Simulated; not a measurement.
# Ag2O (P-3m1): exact exchange against the cheap answer (a further series), part 3 of 3

How far do hybrid functionals move Ag2O (P-3m1) from its cheap description, and at what price?

DFT at several levels, plane waves, PAW.

### 4 HSE06 form (fraction 0.3)

The COD entry's cell or inner coordinates are ideal or old and differ from later refinements, so a difference from it is no clean test against experiment.

Contents of input.yaml:

```yaml
crystal:
  lattice:
    - [3.0469915679, 0.0, 0.0]
    - [-1.5234957839, 2.6387721029, 0.0]
    - [0.0, 0.0, 5.0224391998]
  atoms:
    - { symbol: Ag, position: [0.3333333333, 0.6666666667, 0.2914125167] }
    - { symbol: Ag, position: [0.6666666667, 0.3333333333, 0.7085874833] }
    - { symbol: O, position: [0.0, 0.0, 0.0] }
basis:
  ecutwfc: 420
  ecutrho_ratio: 4
kpoints:
  mp_grid: { grid: [6, 6, 4] }
hamiltonian:
  xc: { preset: hse06, exx: { coeff: 0.3, omega: 0.20787 } }
scf:
  occupations: { method: gaussian, width: 0.05 }
  n_extra_bands: 11
output:
  forces: true
  stress: true
  eigenvalues: true
  populations: true
  dos: { projected: true, de: 0.02 }
```

Command:

```
> dft run input.yaml --threads 4 --pin off --max-ram 8192MiB --backend cpu --events-out ev --progress --plain --runs-dir out
```

Standard output:

```text
Warning: output.stress: scf.convergence.dr2_threshold = 1e-7 eV (the SCF's general default) is looser than the 3e-10 eV advised for a printed stress (1e-10 eV for each atom of the cell: 3). What an SCF threshold leaves in a stress goes as its square root, and in the free energy as the threshold itself, and one threshold admits the most on a small cell: of the crystals measured, under no hybrid functional and no lock of the moments, on runs that ended without the residual-converged pass, on stresses that held no estimate of that error, the worst erred by over 100 MPa in a component at 1e-7 eV an atom and by under 5 at 1e-10. Set scf.convergence.dr2_threshold to 3e-10 eV or tighter. The threshold is an SCF's pass mark: one that does not reach it within its budget of iterations ends unconverged, or closes short of it on a stop that the run arms, and scf.convergence.dr2_threshold's page says what that costs each kind of run
Warning: output.stress: scf.exx.energy_threshold = 1e-6 eV is looser than the 3e-8 eV advised for a stress under a hybrid functional (1e-8 eV for each atom of the cell: 3). Every SCF of the exchange loop can meet its threshold on dr2 while the loop round them stops early: no threshold on dr2 bounds what that leaves in the stress. Set scf.exx.energy_threshold to 3e-8 eV or tighter. The threshold is the loop's pass mark: a loop that does not reach it within its budget of cycles ends unconverged, and scf.exx.energy_threshold's page has the law
Warning: RAYON_NUM_THREADS=4 ignored (pool sized by the plan → 4); use --threads N
scf.n_extra_bands = 11 over 22 filled bands (N_el = 44.0): the run solves 33 bands
Engine: dft, aarch64-unknown-linux-gnu
Pseudopotentials: kind: paw
Pseudopotential: Ag, paw, valence charge 19, recommended cutoff 420 eV (normal), Ag.paw
Pseudopotential: O, paw, valence charge 6, recommended cutoff 420 eV (normal), O.paw
Functional definition: unnamed
  parameter a_1 = 0.3
  parameter omega_1 = 0.20787/angstrom
  exchange = pbe_x + (-a_1)*pbe_x_sr(omega_1) + a_1*exact_x_sr(omega_1)
  correlation = pbe_c
Crystal: 3 atoms, lattice volume = 40.382 Å³
Basis set: ecut = 420 eV, 785 PW (Γ), exchange–correlation on 48×48×72 points (8 copies of the dense FFT grid, shifted against one another)
Bands: 33, of which v1, the nominal top of the filled ones, is band 22 counted from 1 (21 counted from 0)
Symmetry: 12 space group operations
Space group: P-3m1 (ITA 164), of the structure as read, at distance tolerance 3.4e-5 Å
k-points: 24 of 144
Non-local potential: Ag, projectors of the file, l = 0: 3, l = 1: 2, l = 2: 2, l = 3: 1
Non-local potential: O, projectors of the file, l = 0: 2, l = 1: 2, l = 2: 1
PAW form: soft (Blöchl's): semilocal exchange-correlation on the pseudo side does not see the compensation charge
PAW frozen core: Ag, regenerated for the run's functional, and the local potential with it (the file was generated under x = pbe(κ = 0.804, μ = 0.2195149727645171), c = pbe(β = 0.06672455060314922))
PAW frozen core: O, regenerated for the run's functional, and the local potential with it (the file was generated under x = pbe(κ = 0.804, μ = 0.2195149727645171), c = pbe(β = 0.06672455060314922))
PAW one-centre angular grid: Ag, 590 points (default); XC on 96 Gauss nodes
PAW one-centre angular grid: O, 110 points (default); XC on 96 Gauss nodes
Initial density: superposition of atomic densities (neutral atoms: chi_scale 0, normalization atom), corrected by the library's trained network
Initial wavefunctions: pseudopotential atomic-orbital guess
Functional: x = pbe(κ = 0.804, μ = 0.2195149727645171), c = pbe(β = 0.06672455060314922), warm-up for x = pbe(κ = 0.804, μ = 0.2195149727645171) + 0.3 (exact − pbe) at short range (hse, ω = 0.20787 Å⁻¹), c = pbe(β = 0.06672455060314922)
SCF iter   1: F=—  HF=-15745.878340 eV  |F-HF|=—  |Δ(HF+E_count)|=         —  Δρ=3.91e-3  dr2=8.23e-3  ethr=1.77e-3  ⟨swp⟩=9.5  Hψ=3521  notcnv=0
preconditioner: auto → none  [insulator: Δε(μ)=0.117 eV  Ē_g=17.341 eV  σ=0.050 eV  W_gap=0.53  n_scr=22 (ndim 8)  ℏωp=30.9 eV  f_vac=0.000  D(μ)=1.14/eV (n_scr^D=2)]
SCF iter   2: F=—  HF=-15745.876860 eV  |F-HF|=—  |Δ(HF+E_count)|=   1.48e-3  Δρ=2.04e-3  dr2=1.17e-3  ethr=1.87e-5  ⟨swp⟩=3.5  Hψ=1802  notcnv=0  defer=4
SCF iter   3: F=—  HF=-15745.876647 eV  |F-HF|=—  |Δ(HF+E_count)|=   2.12e-4  Δρ=8.47e-4  dr2=2.33e-4  ethr=2.66e-6  ⟨swp⟩=3.0  Hψ=1534  notcnv=0  defer=1
SCF iter   4: F=—  HF=-15745.876639 eV  |F-HF|=—  |Δ(HF+E_count)|=   8.39e-6  Δρ=3.82e-4  dr2=4.41e-5  ethr=5.31e-7  ⟨swp⟩=2.0  Hψ=1325  notcnv=0
iter 5 solved again at ethr=4.71e-9 eV; its pass at ethr=1.00e-7 eV (dr2=2.07e-6 eV) is discarded
SCF iter   5: F=—  HF=-15745.876638 eV  |F-HF|=—  |Δ(HF+E_count)|=   1.17e-6  Δρ=8.26e-5  dr2=2.08e-6  ethr=4.71e-9  ⟨swp⟩=2.1  Hψ=2652  notcnv=0
SCF iter   6: F=—  HF=-15745.876638 eV  |F-HF|=—  |Δ(HF+E_count)|=   1.18e-7  Δρ=9.33e-6  dr2=2.03e-8  ethr=4.71e-9  ⟨swp⟩=2.1  Hψ=1327  notcnv=0
SCF iter   7: F=-15745.876638 eV  HF=-15745.876638 eV  |F-HF|=1.42e-10  |Δ(HF+E_count)|=   1.03e-8  Δρ=1.80e-6  dr2=4.35e-10  ethr=4.61e-11  ⟨swp⟩=3.0  Hψ=1747  notcnv=0
SCF 1 converged in 7 iterations: F = -15745.876638 eV  dr2 = 4.35e-10
Initial density: handed on by an earlier stage of this run
Initial wavefunctions: those handed on with the density
Functional: x = pbe(κ = 0.804, μ = 0.2195149727645171) + 0.3 (exact − pbe) at short range (hse, ω = 0.20787 Å⁻¹), c = pbe(β = 0.06672455060314922)
Exchange kernel: α = 0.3000, screened, ω = 0.2079 Å⁻¹, Wigner–Seitz truncation, v(0) = 1042.7304 eV·Å³, q-mesh 6×6×4, nearest image of the exchange supercell L = 18.28 Å, pair-density grid 15×15×25, without the augmentation charges, whose exchange is taken in its separable form by FFT convolution over the k-point mesh (sized by the pseudopotential files, 18×18×36 at the most), smooth part of the exact exchange by density-matrix convolution
Frozen-core exchange: fock
iter 1 solved again at ethr=3.82e-4 eV; its pass at ethr=1.00e-1 eV (dr2=1.68e-1 eV) is discarded
SCF iter   1: F=—  HF=-15752.833298 eV  |F-HF|=—  |Δ(HF+E_count)|=         —  Δρ=1.87e-2  dr2=2.03e-1  ethr=3.82e-4  ⟨swp⟩=3.1  Hψ=3237  notcnv=0
preconditioner: auto → Kerker (q_TF=auto, 2.768 Å⁻¹)  [metal: Δε(μ)=0.025 eV  Ē_g=20.130 eV  σ=0.050 eV  W_gap=0.27  n_scr=22 (ndim 8)  ℏωp=30.9 eV  f_vac=0.000  D(μ)=2.97/eV (n_scr^D=34)]
[... 6 lines left out ...]
SCF 2 stopped early in 7 iterations: F = -15752.817117 eV  dr2 = 8.13e-6
  Residual-converged pass: ⟨swp⟩=3.7  Hψ=1908  notcnv=0  max |occ|·‖R‖ = 6.4e-6 eV (tolerance 6.7e-6 eV)  dr2=8.16e-6  dr2_onsite=7.98e-7  max |Δocc| = 4.5e-8
hybrid outer 1: dexx = +4.465e-2 eV, tail = 1.13e-4 eV
Exchange kernel: α = 0.3000, screened, ω = 0.2079 Å⁻¹, Wigner–Seitz truncation, v(0) = 1042.7304 eV·Å³, q-mesh 6×6×4, nearest image of the exchange supercell L = 18.28 Å, pair-density grid 15×15×25, without the augmentation charges, whose exchange is taken in its separable form by FFT convolution over the k-point mesh (sized by the pseudopotential files, 18×18×36 at the most), smooth part of the exact exchange by density-matrix convolution
Frozen-core exchange: fock
[... 1 line left out ...]
preconditioner: auto → Kerker (q_TF=auto, 2.768 Å⁻¹)  [metal: Δε(μ)=0.015 eV  Ē_g=20.012 eV  σ=0.050 eV  W_gap=0.17  n_scr=22 (ndim 8)  ℏωp=30.9 eV  f_vac=0.000  D(μ)=2.86/eV (n_scr^D=34)]
[... 4 lines left out ...]
SCF iter   6: F=—  HF=-15752.817226 eV  |F-HF|=—  |Δ(HF+E_count)|=   3.29e-9  Δρ=1.43e-5  dr2=1.55e-7  ethr=7.19e-10  ⟨swp⟩=2.4  Hψ=1345  notcnv=0
SCF iter   7: F=—  HF=-15752.817226 eV  |F-HF|=—  |Δ(HF+E_count)|=   2.58e-8  Δρ=9.19e-6  dr2=4.31e-8  ethr=3.30e-10  ⟨swp⟩=3.1  Hψ=1472  notcnv=0  defer=1
SCF iter   8: F=—  HF=-15752.817226 eV  |F-HF|=—  |Δ(HF+E_count)|=   6.74e-9  Δρ=4.55e-6  dr2=9.85e-9  ethr=6.60e-11  ⟨swp⟩=3.2  Hψ=1601  notcnv=0  defer=2
SCF iter   9: F=-15752.817226 eV  HF=-15752.817226 eV  |F-HF|=7.51e-10  |Δ(HF+E_count)|=  1.69e-10  Δρ=1.18e-6  dr2=9.22e-10  ethr=1.76e-11  ⟨swp⟩=3.2  Hψ=1539  notcnv=0  defer=1
SCF 3 converged in 9 iterations: F = -15752.817226 eV  dr2 = 9.22e-10
  Residual-converged pass: ⟨swp⟩=3.0  Hψ=1620  notcnv=0  max |occ|·‖R‖ = 2.6e-7 eV (tolerance 2.7e-7 eV)  dr2=9.51e-10  dr2_onsite=3.48e-11  max |Δocc| = 4.1e-12
hybrid outer 2: dexx = +7.814e-6 eV, tail = 1.28e-7 eV, Δε = 4.39e-3 eV (about 1.99e-4 eV left of the loop's levels), ΔF = 9.86e-2 eV/Å (tail 1.53e-2)
Exchange kernel: α = 0.3000, screened, ω = 0.2079 Å⁻¹, Wigner–Seitz truncation, v(0) = 1042.7304 eV·Å³, q-mesh 6×6×4, nearest image of the exchange supercell L = 18.28 Å, pair-density grid 15×15×25, without the augmentation charges, whose exchange is taken in its separable form by FFT convolution over the k-point mesh (sized by the pseudopotential files, 18×18×36 at the most), smooth part of the exact exchange by density-matrix convolution
Frozen-core exchange: fock
SCF iter   1: F=—  HF=-15752.817226 eV  |F-HF|=—  |Δ(HF+E_count)|=         —  Δρ=8.64e-6  dr2=2.20e-8  ethr=1.45e-9  ⟨swp⟩=4.3  Hψ=1790  notcnv=0
preconditioner: auto → Kerker (q_TF=auto, 2.768 Å⁻¹)  [metal: Δε(μ)=0.019 eV  Ē_g=20.011 eV  σ=0.050 eV  W_gap=0.21  n_scr=22 (ndim 8)  ℏωp=30.9 eV  f_vac=0.000  D(μ)=2.83/eV (n_scr^D=34)]
SCF iter   2: F=—  HF=-15752.817226 eV  |F-HF|=—  |Δ(HF+E_count)|=   1.41e-8  Δρ=8.91e-6  dr2=2.88e-8  ethr=3.30e-11  ⟨swp⟩=3.1  Hψ=1424  notcnv=0
SCF iter   3: F=—  HF=-15752.817226 eV  |F-HF|=—  |Δ(HF+E_count)|=   3.51e-9  Δρ=8.09e-6  dr2=3.09e-8  ethr=3.30e-11  ⟨swp⟩=2.2  Hψ=1334  notcnv=0  defer=1
SCF iter   4: F=—  HF=-15752.817226 eV  |F-HF|=—  |Δ(HF+E_count)|=   3.12e-9  Δρ=4.31e-6  dr2=5.11e-9  ethr=3.30e-11  ⟨swp⟩=3.0  Hψ=1498  notcnv=0
SCF iter   5: F=—  HF=-15752.817226 eV  |F-HF|=—  |Δ(HF+E_count)|=  8.39e-10  Δρ=1.56e-6  dr2=1.77e-9  ethr=1.00e-11  ⟨swp⟩=3.0  Hψ=1467  notcnv=0
SCF iter   6: F=-15752.817226 eV  HF=-15752.817226 eV  |F-HF|=1.38e-10  |Δ(HF+E_count)|=  1.73e-10  Δρ=5.51e-7  dr2=1.63e-10  ethr=3.93e-12  ⟨swp⟩=2.1  Hψ=1330  notcnv=0  defer=1
SCF 4 converged in 6 iterations: F = -15752.817226 eV  dr2 = 1.63e-10
  Residual-converged pass: ⟨swp⟩=3.0  Hψ=1630  notcnv=0  max |occ|·‖R‖ = 1.5e-7 eV (tolerance 2.0e-7 eV)  dr2=1.61e-10  dr2_onsite=1.10e-11  max |Δocc| = 7.5e-13
hybrid outer 3: dexx = +5.056e-8 eV, tail = 5.42e-10 eV, Δε = 3.32e-4 eV (about 2.82e-5 eV left of the loop's levels), ΔF = 4.15e-3 eV/Å (tail 6.14e-4)
hybrid SCF converged: 3 outer / 22 inner (+7 warm-up), last move |dexx| = 5.06e-8 eV, tail = 5.42e-10 eV
Stability not checked: this state was not tested for a lower state beside it, because the functional holds exact exchange (a hybrid, or Hartree-Fock), whose exchange loop this test does not read (fock_operator; see scf.lower_state_search)
Free energy (F): -15752.817226 eV
Frozen-core exchange: fock
Harris-Foulkes:  -15752.817226 eV  (|F-HF|=1.38e-10)
Internal energy: -15752.813689 eV  (E = F + TS)
E sigma→0 (E₀):  -15752.815457 eV
Entropy (-TS):   -0.003536 eV (-1.179 meV/atom)
Fermi energy:    14.316724 eV
--- Per-component energies (eV) ---
  E_band       = -601.880031
  E_kinetic    = 1232.630728
  E_local      = -4723.664152  (includes V_loc(G=0)·N_el)
  E_nonlocal   = 212.371281
  E_hartree    = 2122.918371
  E_xc         = -335.555110
  E_vxc        = -422.131492  (∫ρ·V_xc dr)
  E_exx        = -214.298377  (= α·E_x^exact, valence–valence)
  E_paw        = -7864.557040  (= ΣΔE_a)
  E_vpaw       = -718.329118  (= ΣTr[D̂ρ^β])
  E_aug_tail   = 0.002965  (compensation charges beyond the density's cutoff)
  E_ewald      = -6181.246732
  E_core_change = -1.415625  (= ΣΔE_core)
  E_smearing   = -0.003536  (= −TS)
  E_closure    = 0.000001  (closes the sum)
  Σ components = -15752.817226   (vs F -15752.817226, Δ=0.00e0)
--- Forces (eV/Å), atoms counted from 1 ---
  atom   1  Ag     0.00000000    -0.00000000    -0.43612723
  atom   2  Ag    -0.00000000     0.00000000     0.43612723
  atom   3  O     -0.00000000    -0.00000000     0.00000000
  max |Σ_I F_I| component: 4.63e-18 eV/Å
--- Stress (GPa, compression-positive) ---
        7.670724      -0.000000       0.000000
       -0.000000       7.670724      -0.000000
        0.000000      -0.000000       3.141274
  P = ⅓ Tr σ = 6.1609 GPa (61.609 kbar)
--- Band table (eV; the first three rows and the last of 24) ---
  k-point 0: bands = ["-82.1419", "-82.1188", "-44.1327", "-44.0211", "-44.0211", "-43.9728", "-43.9728", "-43.9596", "-5.6580", "7.2837", "9.0138", "9.0138", "9.4189", "9.4533", "9.4533", "10.2348", "10.3057", "10.3057", "10.4540", "10.4540", "11.3383", "14.4118", "14.4118", "21.7412", "23.1933", "32.5959", "32.6098", "32.6098", "33.8665", "36.0818", "36.0818", "36.2094", "36.4222"]
  k-point 1: bands = ["-82.1415", "-82.1191", "-44.1264", "-44.0206", "-44.0206", "-43.9733", "-43.9733", "-43.9664", "-5.6405", "7.1856", "8.7681", "8.7681", "8.7939", "9.4407", "9.4407", "10.2193", "10.4048", "10.4048", "10.8407", "10.8407", "12.6288", "14.1303", "14.1303", "19.5320", "25.6893", "31.5832", "32.9099", "33.0256", "33.0256", "35.8351", "35.8867", "35.8867", "37.6396"]
  k-point 2: bands = ["-82.1411", "-82.1195", "-44.1194", "-44.0200", "-44.0200", "-43.9739", "-43.9739", "-43.9739", "-5.6228", "7.0705", "8.4262", "8.6093", "8.6093", "9.3768", "9.3768", "10.2869", "10.5211", "10.5211", "11.2279", "11.2279", "13.7965", "13.7965", "13.8265", "18.0437", "28.4496", "28.9206", "33.3519", "33.5913", "33.5913", "34.8979", "35.4913", "35.4913", "37.5715"]
  k-point 23: bands = ["-82.1234", "-82.1234", "-44.1050", "-44.1050", "-44.0871", "-44.0244", "-43.9887", "-43.9887", "-4.9930", "7.7925", "7.7925", "7.9855", "8.6808", "9.4665", "9.4665", "10.5243", "11.0426", "11.0426", "11.6889", "12.1784", "12.1784", "13.5583", "20.1412", "20.1412", "22.9424", "26.0476", "26.0476", "26.5390", "32.6141", "32.6141", "34.9113", "34.9113", "38.5814"]
--- Löwdin populations: 3 sites ---
  site symbol       q [e]
     0     Ag     18.3843
     1     Ag     18.3843
     2      O      6.9912
  spilling = 0.005458 (of n_electrons = 44.000000)
```

Wall time 12 s (4 threads of Arm Neoverse V2, shared host); peak memory 1.2 GiB.

This gives: volume 13.461 Å³/atom, pressure 6.16 GPa, metallic.

States per cell in windows of 1 eV (zero at the Fermi level), total and by projection:

| from | to | total | Ag 4d | O 2p | Ag 5s |
| --- | --- | --- | --- | --- | --- |
| -7 | -6 | 3.67 | 2.18 | 1.15 | 0.32 |
| -6 | -5 | 5.84 | 4.94 | 0.71 | 0.13 |
| -5 | -4 | 3.78 | 3.41 | 0.17 | 0.14 |
| -4 | -3 | 6.83 | 6.29 | 0.37 | 0.11 |
| -3 | -2 | 1.99 | 1.22 | 0.60 | 0.11 |
| -2 | -1 | 1.88 | 0.75 | 0.88 | 0.16 |
| -1 | 0 | 2.09 | 0.73 | 1.23 | 0.05 |
| 0 | 1 | 0.37 | 0.09 | 0.17 | 0.08 |
| 1 | 2 | 0.29 | 0.05 | 0.09 | 0.11 |
| 2 | 3 | 0.35 | 0.05 | 0.08 | 0.16 |
| 3 | 4 | 0.58 | 0.07 | 0.08 | 0.29 |
| 4 | 5 | 0.26 | 0.02 | 0.03 | 0.15 |
| 5 | 6 | 0.20 | 0.01 | 0.02 | 0.12 |

The projection uses the shells of the potentials' files: it has no valence p orbitals on Ag, so such weight is missing from the shares.

### 5 All levels side by side

The summary covers parts 1 to 3.

| level | exact exchange | gap on the mesh (eV) | change of gap (eV) | pressure (GPa) | wall time | CPU time |
| --- | --- | --- | --- | --- | --- | --- |
| PBE (earlier series) | 0.00 | metal | 0 | 9.9 | 0.54 s | 1.7 s |
| ωPBEh | 0.25 | metal | 0 | 7.8 | 11 s | 38 s |
| HSE06 + D3(BJ) | 0.25 | metal | 0 | 0.3 | 11 s | 38 s |
| HSE06 form (fraction 0.3) | 0.30 | metal | 0 | 6.2 | 12 s | 40 s |

Changes count from PBE. Times are on 4 threads of Arm Neoverse V2, shared host; the hybrid runs also made densities of states.

Every hybrid shown leaves the cell metallic on this mesh. The pressure spans 0.3 to 9.9 GPa, negative where a level wants a smaller cell on this coarse mesh, whose own error is in all of them. Levels with a dispersion term owe part of their pull to it. «metal» means no gap on the mesh; bands that overlap can still move apart without opening one. The median run with exact exchange took 23 times the CPU time of the cheap one. Gaps are over this coarse mesh alone, and total energies of different levels can't be compared. The program warned that the SCF threshold is loose for the stress of this hybrid run. For a metal under a hybrid functional this mesh is coarse. 
